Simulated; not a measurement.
Wanted: the native input for a run.

```yaml
Task: single point
Functional: HSE06 form with a typed share of exact exchange
Potentials_or_basis: built-in PAW
Cutoff: "420 eV (not typed: the program's choice for these potentials)"
k_mesh: 4 × 4 × 3
Occupations: fermi-dirac, width 0.05 eV
Spin: collinear spin, ferromagnetic start
Starting_moments: "[0.0, 0.0, 3.0, 3.0] μB"
Screening_1/Å: 0.3
Share_of_exact_exchange: 0.25
```

FeSb:

```
CELL_PARAMETERS angstrom
4.06000 0.00000 0.00000
-2.03000 3.51606 0.00000
0.00000 0.00000 5.13000
ATOMIC_POSITIONS crystal
Sb 0.66667 0.33333 0.75000
Sb 0.33333 0.66667 0.25000
Fe 0.00000 0.00000 0.50000
Fe 0.00000 0.00000 0.00000
```

The input as run:

input

```
crystal:
  lattice:
    - [4.06, 0.0, 0.0]
    - [-2.03, 3.5160631394, 0.0]
    - [0.0, 0.0, 5.13]
  atoms:
    - { symbol: Sb, position: [0.6666666667, 0.3333333333, 0.75] }
    - { symbol: Sb, position: [0.3333333333, 0.6666666667, 0.25] }
    - { symbol: Fe, position: [0.0, 0.0, 0.5], spin: 3.0 }
    - { symbol: Fe, position: [0.0, 0.0, 0.0], spin: 3.0 }
hamiltonian:
  xc: { exchange: pbe, correlation: pbe, exx: { coeff: 0.25, omega: 0.3 } }
  pseudopotentials: { kind: paw }
magnetization:
  spin_polarized: true
kpoints:
  mp_grid: { grid: [4, 4, 3] }
scf:
  occupations: { method: fermi_dirac, width: 0.05 }
output:
  forces: true
  stress: true
  eigenvalues: true
  write_density: true
  write_potential: true
  elf: true
  volumetric_format: npy
```

Results of the run:

| Property | Result |
| --- | --- |
| Pressure | 11.2 GPa |
| Band gap on the k mesh | none (metal or under the smearing width) |
| Net moment | 5.86 μB per cell |
| Absolute moment | 6.66 μB per cell |
| Site moments | Sb -0.07; Fe +3.07 μB |

Caveat: the k mesh is coarse (spacing up to 0.45 Å⁻¹), so the values aren't converged, least of all with exact exchange; the magnetic or orbital state may not be the lowest; only a ferromagnetic start was run, and an antiferromagnetic order may lie lower in energy; the PAW data sets come from PBE, with cores solved anew for the run's functional, which leaves a small shift of forces and pressure; the thresholds are loose for stress.

It took 37 s on 1 × NVIDIA H100 80GB HBM3 with 2 threads of AMD EPYC 7R13 Processor (Zen 3) (shared host), peak memory 1.9 GiB.
